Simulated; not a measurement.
## Work and stress of cleavage in ZrO2

These are results of an electronic-structure code, DFT r2SCAN, scalar-relativistic, plane waves, PAW, not measurements. Settings: plane waves to 500 eV, k-mesh 7×7×3 (Γ-centred), Gaussian smearing 0.05 eV. No spin polarisation. Energies are free energies at this smearing, counted from the undisturbed cell; pressure is positive in compression.

Zero of the scan (relaxed at this level; this fluorite-type form isn't the usual structure):

```yaml
crystal:
  lattice:
    - [2.54472, -2.54472, 0.00000]
    - [2.54472, 0.00000, -2.54472]
    - [5.08944, 5.08944, 5.08944]
  atoms:
    - { symbol: Zr, position: [0.00000, 0.00000, 0.83335] }
    - { symbol: Zr, position: [0.33333, 0.33333, 0.50002] }
    - { symbol: Zr, position: [0.66667, 0.66667, 0.16668] }
    - { symbol: O, position: [0.66667, 0.66667, 0.41668] }
    - { symbol: O, position: [0.00000, 0.00000, 0.08335] }
    - { symbol: O, position: [0.33333, 0.33333, 0.75002] }
    - { symbol: O, position: [0.66667, 0.66667, 0.91668] }
    - { symbol: O, position: [0.00000, 0.00000, 0.58335] }
    - { symbol: O, position: [0.33333, 0.33333, 0.25002] }
```

The cut lies on the cell's a–b face, a (1 1 1) plane (indices in the standard cell, whose axes needn't be the Cartesian ones shown) of area 11.22 Å², between layers 1.47 Å apart. Vector c is lengthened by d along the normal with the atoms' Cartesian places fixed: one unrelaxed cut a cell. The traction is positive where the two halves pull on each other.

| d (Å) | energy (J/m²) | traction (GPa) |
| --- | --- | --- |
| -0.30 | 1.27 | -110.3 |
| -0.15 | 0.24 | -36.0 |
| 0.00 | 0.00 | 0.0 |
| 0.25 | 0.31 | 19.6 |
| 0.50 | 0.82 | 19.5 |
| 0.75 | 1.25 | 14.8 |
| 1.00 | 1.56 | 10.3 |
| 1.50 | 1.92 | 4.8 |
| 2.00 | 2.09 | 2.2 |
| 3.00 | 2.20 | 0.4 |
| 4.50 | 2.22 | 0.0 |
| 6.00 | 2.22 | 0.0 |

Task: What are the work of separation and the cleavage stress, and do they fit the universal binding curve?

Result: The energy levels off near W ≈ 2.22 J/m² (the traction is down to 0.0 GPa), the energy of the two unrelaxed faces, 1.11 J/m² each on average. The largest sampled traction is 19.6 GPa at d = 0.25 Å, and a parabola through it and its two neighbours peaks at σ_max ≈ 22.0 GPa, d ≈ 0.37 Å. The curve E = W[1 − (1 + d/ℓ)exp(−d/ℓ)] peaks in traction at d = ℓ with σ_max = W/(eℓ); with 1 J/m² per Å = 10 GPa this W and σ_max give ℓ = 0.37 Å. A parabola through that curve at the same three d peaks at 0.38 Å, against 0.37 Å here, a fair fit. Real crystals break at far lower stress, because cracks concentrate it, and on the plane of lowest W, which needn't be this one.

The cut is rigid; relaxing the faces lowers these energies and usually the stresses.

Cost: 12 runs of about 3 core-minutes in all, on Oxide Virtual Turin-like Processor (Zen 5) (shared hosts).